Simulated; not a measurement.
# Al2O3 (R-3): further runs

One crystal, Al2O3, is run at these levels: PBE; tasks: relaxation of cell and atoms.

Program: an electronic-structure code. These are calculated values, not measurements. Logs are shortened: lines on timing, memory, paths and dates and some standing lists are left out, and cuts for length are marked.

### Step 1. The crystal as given

The structure is trigonal, space group R-3 (No. 148). Conventional cell: a = 4.798 Å, b = 4.798 Å, c = 13.388 Å, α = 90.00°, β = 90.00°, γ = 120.00°. Al (site symmetry 3) has 6 O at 1.83 to 2.00 Å as nearest neighbours. Al (site symmetry -3) has 6 O at 1.92 Å as nearest neighbours. Around Al (site symmetry -3) lie 6 O at 1.91 Å. O (site symmetry 1) has 4 Al at 1.83 to 2.00 Å as nearest neighbours.

Measurements of this composition are mostly on another form, of space group No. 167.

### Step 2. Relaxation of cell and atoms, PBE

Contents of input.yaml:

```yaml
crystal:
  lattice:
    - [2.3988000139, 1.3849478338, 4.4627087]
    - [-2.3988000139, 1.3849478338, 4.4627087]
    - [0.0, -2.7698956675, 4.4627087]
  atoms:
    - { symbol: Al, position: [0.69319815, 0.69319815, 0.69319815] }
    - { symbol: Al, position: [0.30680185, 0.30680185, 0.30680185] }
    - { symbol: Al, position: [0.5, 0.5, 0.5] }
    - { symbol: Al, position: [0.0, 0.0, 0.0] }
    - { symbol: O, position: [0.10797252, 0.39603771, 0.72036147] }
    - { symbol: O, position: [0.27963853, 0.89202748, 0.60396229] }
    - { symbol: O, position: [0.60396229, 0.27963853, 0.89202748] }
    - { symbol: O, position: [0.39603771, 0.72036147, 0.10797252] }
    - { symbol: O, position: [0.72036147, 0.10797252, 0.39603771] }
    - { symbol: O, position: [0.89202748, 0.60396229, 0.27963853] }
hamiltonian:
  xc: pbe
  pseudopotentials: { kind: paw }
kpoints:
  mp_grid: { grid: [5, 5, 5] }
scf:
  occupations: { method: fermi_dirac, width: 0.05 }
output:
  forces: true
  stress: true
  eigenvalues: true
  write_density: true
  write_potential: true
  elf: true
  volumetric_format: npy
relax:
  f_tol: 0.01
  max_steps: 40
  cell: { stress_tol: 0.05 }
```

Potentials or basis: built-in PAW.

Launch:

```sh
dft run input.yaml --threads 4 --pin off --max-ram 11264MiB --backend cpu --events-out ev --progress --plain --runs-dir out
```

Standard output:

```text
Warning: RAYON_NUM_THREADS=4 ignored (pool sized by the plan → 4); use --threads N
Engine: dft, x86_64-unknown-linux-gnu
Pseudopotentials: kind: paw
Pseudopotential: Al, paw, valence charge 3, recommended cutoff 420 eV (normal), Al.paw
Pseudopotential: O, paw, valence charge 6, recommended cutoff 420 eV (normal), O.paw
Functional definition: PBE
  parameter kappa = 0.804
  parameter beta = 0.06672455060314922
  exchange = pbe_x(kappa = kappa, mu = beta*pi^2/3)
  correlation = pbe_c(beta = beta)
Crystal: 10 atoms, lattice volume = 88.956 Å³
Basis set: ecut = 420 eV, 1725 PW (Γ), exchange–correlation on 72×72×72 points (8 copies of the dense FFT grid, shifted against one another)
Bands: 34, of which v1, the nominal top of the filled ones, is band 24 counted from 1 (23 counted from 0)
Symmetry: 6 space group operations
Space group: R-3 (ITA 148), of the structure as read, at distance tolerance 4.5e-5 Å
k-points: 23 of 125
Non-local potential: Al, projectors of the file, l = 0: 2, l = 1: 2, l = 2: 1
Non-local potential: O, projectors of the file, l = 0: 2, l = 1: 2, l = 2: 1
PAW form: soft (Blöchl's): semilocal exchange-correlation on the pseudo side does not see the compensation charge
PAW one-centre angular grid: Al, 110 points (default); XC on 64 Gauss nodes
PAW one-centre angular grid: O, 110 points (default); XC on 64 Gauss nodes
Initial density: superposition of atomic densities (neutral atoms: chi_scale 0, normalization atom), corrected by the library's trained network
Initial wavefunctions: pseudopotential atomic-orbital guess
Functional: x = pbe(κ = 0.804, μ = 0.2195149727645171), c = pbe(β = 0.06672455060314922)
SCF iter   1: F=—  HF=-5568.889657 eV  |F-HF|=—  |Δ(HF+E_count)|=         —  Δρ=2.19e-3  dr2=2.41e-3  ethr=1.77e-3  ⟨swp⟩=7.4  Hψ=4206  notcnv=0  defer=12
preconditioner: auto → Resta (q_TF=auto, 2.462 Å⁻¹)  ε∞=3.5  [insulator: Δε(μ)=6.064 eV  Ē_g=17.410 eV  σ=0.050 eV  W_gap=1.00  n_scr=20 (ndim 8)  ℏωp=27.3 eV  f_vac=0.004  D(μ)=0.00/eV (n_scr^D=0)  ε∞_Penn≈3.5]
SCF iter   2: F=—  HF=-5568.890547 eV  |F-HF|=—  |Δ(HF+E_count)|=   8.90e-4  Δρ=1.16e-3  dr2=6.60e-4  ethr=5.02e-6  ⟨swp⟩=2.0  Hψ=1502  notcnv=0  defer=47
SCF iter   3: F=—  HF=-5568.891062 eV  |F-HF|=—  |Δ(HF+E_count)|=   5.15e-4  Δρ=2.47e-4  dr2=3.90e-5  ethr=1.38e-6  ⟨swp⟩=2.0  Hψ=1108  notcnv=0  defer=47
SCF iter   4: F=—  HF=-5568.891088 eV  |F-HF|=—  |Δ(HF+E_count)|=   2.62e-5  Δρ=8.10e-5  dr2=4.45e-6  ethr=8.12e-8  ⟨swp⟩=2.0  Hψ=1133  notcnv=0  defer=47
SCF iter   5: F=—  HF=-5568.891090 eV  |F-HF|=—  |Δ(HF+E_count)|=   2.22e-6  Δρ=3.14e-5  dr2=6.46e-7  ethr=9.27e-9  ⟨swp⟩=2.0  Hψ=1120  notcnv=0  defer=47
SCF iter   6: F=-5568.891090 eV  HF=-5568.891090 eV  |F-HF|=4.31e-8  |Δ(HF+E_count)|=   1.56e-8  Δρ=6.20e-6  dr2=2.45e-8  ethr=2.08e-10  ⟨swp⟩=16.1  Hψ=6173  notcnv=0
[... 79 lines left out ...]
Harris-Foulkes:  -5568.968476 eV  (|F-HF|=1.06e-10)
Internal energy: -5568.968476 eV  (E = F + TS)
E sigma→0 (E₀):  -5568.968476 eV
Fermi energy:    9.471276 eV
--- Per-component energies (eV) ---
  E_band       = 18.011979
  E_kinetic    = 1177.471776
  E_local      = -2177.749665  (includes V_loc(G=0)·N_el)
  E_nonlocal   = 323.339789
  E_hartree    = 811.108896
  E_xc         = -612.150354
  E_vxc        = -695.107392  (∫ρ·V_xc dr)
  E_paw        = -2820.642925  (= ΣΔE_a)
  E_vpaw       = -232.175369  (= ΣTr[D̂ρ^β])
  E_aug_tail   = 0.015186  (compensation charges beyond the density's cutoff)
  E_ewald      = -2270.361179
  E_smearing   = -0.000000  (= −TS)
  E_closure    = -0.000000  (closes the sum)
  Σ components = -5568.968476   (vs F -5568.968476, Δ=0.00e0)
--- Forces (eV/Å), atoms counted from 1 ---
  atom   1  Al    -0.00000000    -0.00000000    -0.00120839
  atom   2  Al     0.00000000     0.00000000     0.00120839
  atom   3  Al     0.00000000     0.00000000     0.00000000
  atom   4  Al     0.00000000     0.00000000    -0.00000000
  atom   5  O      0.00010749    -0.00016582     0.00310924
  atom   6  O     -0.00008985    -0.00017600    -0.00310924
  atom   7  O      0.00019735     0.00001018    -0.00310924
  atom   8  O     -0.00019735    -0.00001018     0.00310924
  atom   9  O      0.00008985     0.00017600     0.00310924
  atom  10  O     -0.00010749     0.00016582    -0.00310924
  max |Σ_I F_I| component: 3.58e-18 eV/Å
--- Stress (GPa, compression-positive) ---
        0.024610       0.000010      -0.000000
       -0.000010       0.024610       0.000000
        0.000000       0.000000       0.035250
  P = ⅓ Tr σ = 0.0282 GPa (0.282 kbar)
--- Band table (eV; the first three rows and the last of 23) ---
  k-point 0: bands = ["-12.3856", "-10.1473", "-9.8183", "-9.8183", "-9.8039", "-9.8039", "0.1110", "1.2017", "1.6587", "1.6587", "1.9337", "2.2623", "2.2623", "3.5608", "3.8635", "5.2241", "5.2241", "5.6047", "5.6047", "5.8340", "5.8340", "6.5074", "6.5516", "6.5516", "12.2300", "15.3517", "17.0932", "17.9514", "17.9514", "18.1618", "18.5431", "19.1095", "19.1095", "19.2345"]
  k-point 1: bands = ["-12.1991", "-10.2733", "-10.0311", "-10.0026", "-9.7247", "-9.6713", "0.2277", "0.9743", "1.4301", "1.6252", "2.0738", "2.7641", "2.8059", "4.0150", "4.4094", "4.7133", "4.9086", "5.3523", "5.4385", "5.6326", "5.7017", "6.1855", "6.4885", "6.5258", "13.0735", "15.9104", "16.4544", "17.2975", "17.6821", "17.9040", "18.5820", "18.8206", "19.2762", "19.7552"]
  k-point 2: bands = ["-11.6980", "-10.8982", "-10.1382", "-9.9781", "-9.7244", "-9.6667", "0.4380", "0.6295", "1.7590", "1.9423", "2.2984", "2.9481", "3.6981", "3.9049", "4.1599", "4.3776", "4.8940", "5.0799", "5.4108", "5.4910", "5.7009", "5.8494", "6.3574", "6.3920", "14.6673", "15.8245", "16.0805", "16.1745", "17.6345", "17.8749", "18.1986", "18.6881", "18.9055", "19.0916"]
  k-point 22: bands = ["-11.8499", "-10.6882", "-10.1862", "-10.0681", "-9.6870", "-9.6241", "0.7025", "1.2073", "1.8538", "2.0493", "2.6702", "2.7349", "3.1413", "3.6732", "4.0559", "4.2390", "4.5857", "4.9340", "5.3057", "5.4384", "5.5456", "5.7027", "6.2034", "6.4105", "14.9372", "15.2693", "16.6814", "17.3908", "17.6584", "18.1084", "18.2908", "18.7710", "19.1971", "19.3827"]
--- Relaxed structure (6 steps of the walk, 6 accepted, 2 SCFs on fresh bases) ---
  F+E_penalty+E_count = -5568.96847642 eV   max|allowed force component| = 3.109e-3 eV/Å   (the final SCF, on the basis selected at the relaxed cell)
  cell:  # Å, volume = 92.1273 Å³
    - [2.424729843460769, 1.3999184278510879, 4.523460679603724]
    - [-2.424729843460769, 1.3999184278510879, 4.523460679603724]
    - [4.1391150737099524e-19, -2.7998368556514954, 4.523460679619409]
  atoms:
    - { symbol: Al, position: [0.6931296342754376, 0.6931296342754376, 0.6931296342754376] }
    - { symbol: Al, position: [0.3068703657245622, 0.3068703657245622, 0.3068703657245622] }
    - { symbol: Al, position: [0.49999999999999994, 0.49999999999999994, 0.49999999999999994] }
    - { symbol: Al, position: [2.727610796781398e-21, 2.727610796781398e-21, -8.03653461597611e-21] }
    - { symbol: O, position: [0.1076479955687279, 0.39626434905554486, 0.7204378654897399] }
    - { symbol: O, position: [0.2795621345102604, 0.8923520044312725, 0.6037356509444554] }
    - { symbol: O, position: [0.6037356509444554, 0.2795621345102603, 0.892352004431272] }
    - { symbol: O, position: [0.3962643490555447, 0.7204378654897396, 0.1076479955687279] }
    - { symbol: O, position: [0.7204378654897399, 0.10764799556872778, 0.3962643490555447] }
    - { symbol: O, position: [0.8923520044312723, 0.6037356509444552, 0.27956213451026024] }
```

rho_z.tsv:

```text
# z_ang	rho[e/angstrom^3]
# format = dft-planar-average/11
# lattice	2.424729843	1.399918428	4.523460680
# lattice	-2.424729843	1.399918428	4.523460680
# lattice	0.000000000	-2.799836856	4.523460680
# sites	10
# site	13	0.000000000	0.000000000	9.406033940
# site	13	0.000000000	0.000000000	4.164348099
# site	13	0.000000000	0.000000000	6.785191019
# site	13	-0.000000000	0.000000000	-0.000000000
# site	8	-0.699816686	-1.311672311	5.538300034
# site	8	-1.485849885	-0.049777128	8.032082005
# site	8	0.786033200	-1.261895183	8.032082005
# site	8	-0.786033200	1.261895183	5.538300034
# site	8	1.485849885	0.049777128	5.538300034
# site	8	0.699816686	1.311672311	8.032082005
0.000000	3.944258e-1
0.147774	4.045309e-1
0.295547	4.293334e-1
0.443321	4.570847e-1
0.591094	4.787078e-1
0.738868	4.926430e-1
[... 28 lines left out ...]
5.024301	4.293334e-1
5.172074	4.045309e-1
```

It took 7.2 s on 4 threads of Intel Xeon Platinum 8488C (Sapphire Rapids), shared host; peak memory 0.51 GiB.

Results:

* Free energy: -5568.9685 eV
* Relaxed volume: 9.21 Å³/atom
* Relaxed cell: a = 5.320 Å, b = 5.320 Å, c = 5.320 Å, α = 54.23°, β = 54.23°, γ = 54.23°
* Space group after relaxing (to 0.05 Å): R-3 (No. 148)
* Energy gained by relaxing: 7.7 meV/atom
* Ionic steps: 8
* Pressure after relaxing: 0.0 GPa
* Largest force after relaxing: 0.003 eV/Å
* Band gap on the k mesh: 5.66 eV, indirect (least direct gap 5.68 eV)

Forces on the atoms (eV/Å):
```
Al   0.000  0.000 -0.001
Al   0.000  0.000  0.001
Al   0.000  0.000  0.000
Al   0.000  0.000  0.000
O    0.000  0.000  0.003
O    0.000  0.000 -0.003
O    0.000  0.000 -0.003
O    0.000  0.000  0.003
O    0.000  0.000  0.003
O    0.000  0.000 -0.003
```

The path:
```tsv
step	energy change (eV)	largest force (eV/Å)	volume (Å³)
1	0.0000	0.2489	88.96
2	-0.0432	0.1359	90.26
3	-0.0580	0.0381	91.89
4	-0.0578	0.0230	91.96
5	-0.0580	0.0089	91.95
6	-0.0772	0.0096	91.95
7	-0.0765	0.0032	92.13
8	-0.0774	0.0031	92.13
```

Final structure:
```
Al O
1.0
     2.42473    1.39992    4.52346
    -2.42473    1.39992    4.52346
     0.00000   -2.79984    4.52346
Al O
4 6
Cartesian
  0.0000 0.0000 9.4060
  0.0000 0.0000 4.1643
  0.0000 0.0000 6.7852
  0.0000 0.0000 0.0000
  -0.6998 -1.3117 5.5383
  -1.4858 -0.0498 8.0321
  0.7860 -1.2619 8.0321
  -0.7860 1.2619 5.5383
  1.4858 0.0498 5.5383
  0.6998 1.3117 8.0321
```

Caveat: odd divisions of the mesh miss points on the zone boundary, where band edges often lie, so the gap on the mesh can be too wide; the plane-wave basis is chosen anew once the cell has moved, so the energies of steps on either side of that aren't comparable; the pressure holds a Pulay correction of +0.8 GPa for the finite cutoff.

### Step 3. Relaxation of cell and atoms, PBE, target pressure 5 GPa, at which the enthalpy is minimised

input.yaml: that of step 2 with these lines changed.

```diff
@@ -27,6 +27,2 @@
   eigenvalues: true
-  write_density: true
-  write_potential: true
-  elf: true
-  volumetric_format: npy
 relax:
@@ -34,2 +30,2 @@
   max_steps: 40
-  cell: { stress_tol: 0.05 }
+  cell: { stress_tol: 0.05, p_target: 5.0 }
```

Potentials or basis: built-in PAW.

Launch:

```sh
dft run input.yaml --threads 4 --pin off --max-ram 11264MiB --backend cpu --events-out ev --progress --plain --runs-dir out
```

Run time: 5.2 s. Hardware: 4 threads of Intel Xeon 6975P-C (Granite Rapids), shared host; peak memory 0.46 GiB.

It converged, with:

- Free energy: -5568.9325 eV
- Relaxed volume: 8.98 Å³/atom
- Relaxed cell: a = 5.266 Å, b = 5.266 Å, c = 5.266 Å, α = 54.42°, β = 54.42°, γ = 54.42°
- Space group after relaxing (to 0.05 Å): R-3 (No. 148)
- Energy change on relaxing (the enthalpy is what falls): -4.1 meV/atom
- Ionic steps: 9
- Pressure after relaxing: 5.0 GPa
- Band gap on the k mesh: 5.93 eV, indirect (least direct gap 5.95 eV)

The path:
```tsv
step	energy change (eV)	largest force (eV/Å)	volume (Å³)
1	0.0000	0.2489	88.96
2	-0.0185	0.1035	89.28
3	-0.0358	0.0753	89.79
4	-0.0337	0.0089	89.69
5	-0.0359	0.0044	89.77
6	-0.0358	0.0005	89.76
7	-0.0404	0.0007	89.76
8	-0.0414	0.0011	89.80
9	-0.0414	0.0011	89.80
```

Final structure:
```yaml
crystal:
  lattice:
    - [2.40768, 1.39007, 4.47205]
    - [-2.40768, 1.39007, 4.47205]
    - [0.00000, -2.78014, 4.47205]
  atoms:
    - { symbol: Al, position: [0.69380, 0.69380, 0.69380] }
    - { symbol: Al, position: [0.30620, 0.30620, 0.30620] }
    - { symbol: Al, position: [0.50000, 0.50000, 0.50000] }
    - { symbol: Al, position: [0.00000, 0.00000, 0.00000] }
    - { symbol: O, position: [0.10795, 0.39618, 0.72206] }
    - { symbol: O, position: [0.27794, 0.89205, 0.60382] }
    - { symbol: O, position: [0.60382, 0.27794, 0.89205] }
    - { symbol: O, position: [0.39618, 0.72206, 0.10795] }
    - { symbol: O, position: [0.72206, 0.10795, 0.39618] }
    - { symbol: O, position: [0.89205, 0.60382, 0.27794] }
```

Levels at points of the mesh, in eV from the valence-band top:
| k point | band 20 | band 21 | band 22 | band 23 | band 24 | band 25 | band 26 | band 27 | band 28 | band 29 |
| --- | --- | --- | --- | --- | --- | --- | --- | --- | --- | --- |
| (0.00, 0.00, 0.00) | -0.75 | -0.75 | -0.02 | -0.01 | -0.01 | 5.93 | 8.94 | 10.81 | 11.64 | 11.64 |

Caveat: odd divisions of the mesh miss points on the zone boundary, where band edges often lie, so the gap on the mesh can be too wide; the plane-wave basis is chosen anew once the cell has moved, so the energies of steps on either side of that aren't comparable; the pressure holds a Pulay correction of +0.8 GPa for the finite cutoff.
